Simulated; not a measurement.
Computed with DFT PBE, scalar-relativistic, plane waves, PAW. All cells share a 420 eV cutoff and Γ-centred k meshes spaced at most about 0.3 Å⁻¹ (2π included). No spin polarisation.

These are static total energies at zero pressure.

Two forms of SrO were relaxed alike.

A.

Space group R-3m:H (No. 166). a = 3.614 Å, b = 3.614 Å, c = 27.984 Å, α = 90.00°, β = 90.00°, γ = 120.00°
| atom | site | symmetry | x | y | z |
| --- | --- | --- | --- | --- | --- |
| Sr | 3b | -3m | 0.3333 | 0.6667 | 0.1667 |
| Sr | 6c | 3m | 0.3333 | 0.6667 | 0.2791 |
| O | 3a | -3m | 0.0000 | 0.0000 | 0.0000 |
| O | 6c | 3m | 0.6667 | 0.3333 | 0.1104 |

B.

Space group Fm-3m (No. 225). a = 5.195 Å, b = 5.195 Å, c = 5.195 Å, α = 90.00°, β = 90.00°, γ = 90.00°
```csv
atom,site,symmetry,x,y,z
Sr,4b,m-3m,0.5000,0.0000,0.0000
O,4a,m-3m,0.0000,0.0000,0.0000
```

Task: Which would you expect to be lower, and how large is the difference?

Result: B is lower, by 103 meV/atom. A has space group R-3m (No. 166), 17.6 Å³/atom and a gap of 3.50 eV on its mesh; B has the rock salt type, space group Fm-3m (No. 225), 17.5 Å³/atom and a gap of 3.33 eV. In A, around Sr on a site of symmetry -3m lie 6 O at 2.61 Å; Sr on a site of symmetry 3m is surrounded by 6 O at 2.58–2.61 Å; O on a site of symmetry -3m has 6 Sr at 2.58 Å; 1 more site not described. In B, Sr has 6 O at 2.60 Å; around O lie 6 Sr at 2.60 Å. Origin: A, invented; B, reached from a cell as deposited in COD, among other starts. Checks on A: no imaginary mode at Γ (other wave vectors untested).

Kohn–Sham gaps at this level usually fall short of measured ones.
